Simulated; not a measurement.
Runs of the program on P2W. Symmetry: C2/m, No. 12, monoclinic system. Conventional cell: a = 8.500 Å, b = 3.168 Å, c = 7.466 Å, α = 90.00°, β = 119.37°, γ = 90.00°. W (site symmetry m) has 8 P at 2.46 to 2.64 Å as nearest neighbours. Around P (site symmetry m) lie 5 W at 2.49 to 2.64 Å and 3 P at 2.76 to 2.78 Å. Around P (site symmetry m) lie 1 P at 2.19 Å and 3 W at 2.46 to 2.48 Å.

```tsv
task	level	spin	cell	k mesh	cutoff (eV)	points for each segment of the path	gap on the mesh (eV)	pressure (GPa)	relaxed volume (Å³/atom)	largest force (eV/Å)
relaxation of cell and atoms	r2SCAN	off	relaxed	9 × 9 × 4	500	-	none	0.0	14.71	-
band structure	PBEsol	SOC, no magnetisation	as given	9 × 9 × 4	420	14	none	-2.5	-	(b)
band structure	LDA	off	as given	9 × 9 × 4	420	14	none	-5.6	-	0.18
band structure	r2SCAN	off	as given	9 × 9 × 4	500	14	none	1.0	-	(a)
density of states	PBEsol	off	as given	8 × 8 × 4	420	-	none	-2.4	-	0.16
relaxation of cell and atoms	LDA	off	relaxed	9 × 9 × 4	420	-	none	0.0	14.22	-
```

Alike in all rows: potentials or basis built-in PAW; smearing fermi-dirac 0.05 eV.

**Question.** Fill in the values left out.

**Answer.** (a) 0.27; (b) 0.15.

Caveats: the PAW data sets come from PBE, with cores solved anew for the run's functional, which leaves a small shift of forces and pressure; the plane-wave basis is chosen anew once the cell has moved, so the energies of steps on either side of that aren't comparable (some runs); spin-orbit coupling is left out, which moves the levels of the heavy elements (some runs); the density of states is complete only up to the lowest level of the last band computed (some runs).

A k mesh can miss the band edges, and rows without SOC leave out spin-orbit coupling on W.

A gap of «none» marks a metal or a gap under the smearing width.

Time and hardware: 6 timed runs behind this (inputs of 6 atoms) took 12 s to 2.1 min of wall time each (median 29 s), on 2 threads of Arm Neoverse V2. Among them: LDA band structure, 12 s; r2SCAN band structure, 21 s; LDA cell relaxation, 37 s; r2SCAN cell relaxation, 96 s; PBEsol band structure with spin-orbit coupling, 2.1 min. Launch command: `dft run input.yaml --threads 2 --pin off --max-ram 5632MiB --backend cpu --events-out ev --progress --plain --runs-dir out`. This isn't a like-for-like benchmark. The hosts were shared, so the times are rough. The program was a development build.
